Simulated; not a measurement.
Crystal: YHg.

```xyz
2
Lattice="3.6800 0.0000 0.0000 0.0000 3.6800 0.0000 0.0000 0.0000 3.6800" Properties=species:S:1:pos:R:3 pbc="T T T"
Hg    0.0000    0.0000    0.0000
Y     1.8400    1.8400    1.8400
```

```yaml
Program: an electronic-structure code
Task: relaxation of cell and atoms
Functional: revPBE
Potentials_or_basis: all-electron LAPW, scalar-relativistic
Basis_error_allowed: 0.001 eV/atom
k_mesh: 7 × 7 × 7
Occupations: fermi-dirac, width 0.05 eV
Spin: no spin polarisation
```

At the start: volume 24.92 Å³/atom.

Q: How do energy, volume and symmetry change on relaxing?

A: Over 5 steps the energy falls by 19.9 meV/atom and the volume is 26.49 Å³/atom (+6.3 %); space group Pm-3m (No. 221, to 0.05 Å).

The path:
```tsv
step	energy change (eV)	largest force (eV/Å)	volume (Å³)
1	0.0000	0.0000	49.84
2	-0.0272	0.0000	54.92
3	-0.0397	0.0000	53.18
4	-0.0399	0.0000	52.98
5	-0.0399	0.0000	52.98
```

Final structure:
```cif
data_structure
_symmetry_space_group_name_H-M 'P 1'
_symmetry_Int_Tables_number 1
_cell_length_a 3.7559
_cell_length_b 3.7559
_cell_length_c 3.7559
_cell_angle_alpha 90.000
_cell_angle_beta 90.000
_cell_angle_gamma 90.000
_cell_volume 52.98
loop_
_atom_site_label
_atom_site_type_symbol
_atom_site_fract_x
_atom_site_fract_y
_atom_site_fract_z
_atom_site_occupancy
Hg1 Hg 0.00000 0.00000 0.00000 1
Y1 Y 0.50000 0.50000 0.50000 1
```

Time and hardware: the revPBE cell relaxation behind this (2 atoms in its input) took 23 s on one thread of Arm Neoverse V2, with a peak memory of 0.29 GiB. The command was `dft run input.yaml --threads 1 --pin off --max-ram 3072MiB --backend cpu --events-out ev --progress --plain --runs-dir out`. The host was shared with other jobs. The program was a development build.
